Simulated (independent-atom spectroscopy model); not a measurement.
Simulated ion backscattering from a thin film (Rutherford cross sections with L'Ecuyer screening, mean atomic weights, no energy loss or resonances); ideal resolution, and atoms about as light as the ion give no peak. Conditions: 0.2 MeV ¹H ions, scattering angle 170°.

Question: Which composition gives this spectrum?

```
energy (keV)  relative intensity
       155.7                 1.9
       194.5               100.0
```

In this model the signal per atom, relative to the largest, is 0.0186 for the peak at 155.7, 1.00 for the peak at 194.5.

A. NdO₂
B. Nd₂O
C. NdO
D. Nd₂O₃

Answer: C. Assignments: 155.7 O, 194.5 Nd. Intensity over signal per atom gives O 1.9/0.0186 ≈ 100, Nd 100.0/1.00 ≈ 100, in the ratio 1 : 1.
